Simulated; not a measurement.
(101) slab cut from the bulk of ZrO2, P4_2/nmc (No. 137); the slab's formula is ZrO2:

```xyz
24
Lattice="3.6015 0.0000 0.0000 0.0000 6.3485 0.0000 0.0000 0.0000 25.6962" Properties=species:S:1:pos:R:3 pbc="T T T"
O     1.8007    3.3486    7.5000
O     0.0000    6.0645    7.8157
Zr    0.0000    2.0431    8.3993
Zr    1.8007    5.2173    8.3993
O     1.8007    1.1959    8.9829
O     0.0000    3.9118    9.2986
O     1.8007    5.3917   10.4659
O     0.0000    1.7591   10.7816
Zr    0.0000    4.0861   11.3652
Zr    1.8007    0.9119   11.3652
O     1.8007    3.2389   11.9488
O     0.0000    5.9549   12.2645
O     1.8007    1.0862   13.4317
O     0.0000    3.8022   13.7474
Zr    0.0000    6.1292   14.3310
Zr    1.8007    2.9550   14.3310
O     1.8007    5.2820   14.9147
O     0.0000    1.6494   15.2304
O     1.8007    3.1293   16.3976
O     0.0000    5.8452   16.7133
Zr    0.0000    1.8238   17.2969
Zr    1.8007    4.9980   17.2969
O     1.8007    0.9766   17.8805
O     0.0000    3.6925   18.1962
```

Theory: DFT r2SCAN, scalar-relativistic, plane waves, PAW. Settings: cutoff 500 eV, Γ-centred mesh 7×4×1 on the computed 24-atom cell, Gaussian smearing of 0.05 eV; no spin polarisation. The cell repeats along c with a dipole correction in the vacuum.

Problem. What forces act on the atoms?

Solution.
```csv
atom,Fx (eV/Å),Fy (eV/Å),Fz (eV/Å)
O1,0.000,-0.479,0.062
O2,0.000,0.826,-0.559
Zr3,0.000,1.322,0.624
Zr4,0.000,-1.459,0.067
O5,0.000,0.136,0.040
O6,0.000,-0.342,0.471
O7,0.000,0.012,0.054
O8,0.000,0.067,-0.490
Zr9,0.000,0.057,-0.268
Zr10,0.000,-0.148,-0.038
O11,0.000,-0.073,0.004
O12,0.000,0.086,0.035
O13,0.000,-0.086,-0.035
O14,0.000,0.073,-0.004
Zr15,0.000,0.148,0.038
Zr16,0.000,-0.057,0.268
O17,0.000,-0.067,0.490
O18,0.000,-0.012,-0.054
O19,0.000,0.342,-0.471
O20,0.000,-0.136,-0.040
Zr21,0.000,1.459,-0.067
Zr22,0.000,-1.322,-0.624
O23,0.000,-0.826,0.559
O24,0.000,0.479,-0.062
```

The reference crystal is a form of ZrO2, which isn't its usual structure.

Cost: 1 run of about 2.1 core-minutes, on Intel Xeon 6975P-C (Granite Rapids) (shared hosts).